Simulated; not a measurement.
# AlAs with Te replacing As: gradients before and after relaxing the atoms

Start: a supercell of AlAs (zinc blende type, F-43m) built from an entry of the Crystallography Open Database (COD), with all atoms left at the host's positions.

```cif
data_Al27TeAs26
_symmetry_space_group_name_H-M 'F-43m'
_symmetry_Int_Tables_number 216
_cell_length_a 16.9824
_cell_length_b 16.9824
_cell_length_c 16.9824
_cell_angle_alpha 90.000
_cell_angle_beta 90.000
_cell_angle_gamma 90.000
loop_
_atom_site_label
_atom_site_type_symbol
_atom_site_symmetry_multiplicity
_atom_site_Wyckoff_symbol
_atom_site_fract_x
_atom_site_fract_y
_atom_site_fract_z
Al1 Al 16 e 0.4167 0.0833 0.4167
Al3 Al 24 g 0.7500 0.0833 0.7500
Al5 Al 48 h 0.7500 0.9167 0.5833
Al14 Al 4 d 0.7500 0.7500 0.7500
Al18 Al 16 e 0.0833 0.5833 0.9167
Te Te 4 a 0.5000 0.0000 0.5000
As29 As 48 h 0.6667 0.0000 0.6667
As32 As 16 e 0.8333 0.8333 0.6667
As36 As 16 e 0.1667 0.6667 0.8333
As42 As 24 f 0.0000 0.6667 0.0000
```

One atom of each set is listed; the run and its k-mesh use a cell of 54 atoms with edges of 12.01, 12.01, 12.01 Å.

Method: Kohn–Sham DFT, PBE, plane waves and PAW, scalar-relativistic, 420 eV cutoff, Γ-centred 2×2×2 k-points, Fermi–Dirac smearing 0.01 eV, cell charge +1.

The largest force at the start is 2.7 eV/Å. Relaxing the ions at fixed cell moves them by 0.216 Å at most (atom 10, Al) and 0.062 Å rms.

| site | moved (Å) | first shell before | first shell after | V_zz before (10²¹ V/m²) | η before |
| --- | --- | --- | --- | --- | --- |
| Al1 | 0.216 | 1 Te at 2.45 Å, 3 As at 2.45 Å | 3 As at 2.42 Å, 1 Te at 2.67 Å | 1.29 | 0.00 |
| Al3 | 0.011 | 4 As at 2.45 Å | 4 As at 2.45 Å | -0.26 | 0.47 |
| Al5 | 0.020 | 4 As at 2.45 Å | 4 As at 2.44–2.45 Å | 0.14 | 0.98 |
| Al18 | 0.003 | 4 As at 2.45 Å | 4 As at 2.45 Å | 0.021 | 0.00 |
| Te | 0.000 | 4 Al at 2.45 Å | 4 Al at 2.67 Å | 0.00 | – |
| As29 | 0.035 | 4 Al at 2.45 Å | 4 Al at 2.42–2.45 Å | 2.84 | 0.13 |
| As32 | 0.003 | 4 Al at 2.45 Å | 4 Al at 2.45 Å | -0.64 | 0.00 |
| As36 | 0.004 | 4 Al at 2.45 Å | 4 Al at 2.45 Å | -0.70 | 0.00 |
| As42 | 0.008 | 4 Al at 2.45 Å | 4 Al at 2.44–2.45 Å | -0.27 | 0.31 |

**Question.** What are V_zz and η after the relaxation?

**Answer.** 

| site | V_zz after | η after | change of V_zz |
| --- | --- | --- | --- |
| Al1 | 2.99 | 0.00 | +1.70 |
| Al3 | 0.19 | 0.06 | – |
| Al5 | -0.28 | 0.60 | – |
| Al18 | 0.043 | 0.00 | +0.02 |
| Te | 0.00 | – | 0.00 |
| As29 | 1.36 | 0.06 | – |
| As32 | -0.17 | 0.00 | +0.47 |
| As36 | -0.18 | 0.00 | +0.52 |
| As42 | -0.20 | 0.72 | +0.07 |

The largest change of V_zz along a kept axis is on Al1, from 1.29 to 2.99. The whole tensor moves most on As29, by 2.67 along its most changed direction. In per cent, |V_zz| changes by +132 on Al, -74 to -73 on As (all sites that start above 0.5, bar those whose gradient vanishes or changes sign or whose main axis turns by over 40°). Where |V_zz| stays above 0.1 and the axes keep their order, η moves most on As42, from 0.31 to 0.72. On As29, Al3, Al5 the largest principal value lies along another axis in the second run, so the two V_zz can't be compared directly. Other sites without a gradient aren't listed.

The defect repeats with the cell of 54 atoms, so it feels its images: sites between two images don't show the values beside a lone defect, and zeros or small values of η there can come from the images' arrangement. A uniform background compensates the cell's charge. Without spin–orbit coupling the gradients at and beside Te can be off by some per cent, at some sites by more.
Before: The neighbours have not yet relaxed around the defect (largest force 2.7 eV/Å), so a real crystal will differ.
After: The relaxation keeps the site symmetry -43m of the start, so the impurity can't leave its site; a start off the site could end lower.

Of two timed runs behind this (inputs of 54 atoms), the shorter took 41 s of wall time and the longer 76 s, on 4 threads of Arm Neoverse V1. Launch command: `dft run input.yaml --threads 4 --pin off --max-ram 8192MiB --backend cpu --events-out ev --progress --plain --runs-dir out`. The machines were shared, so the times are rough. The program was a development build.
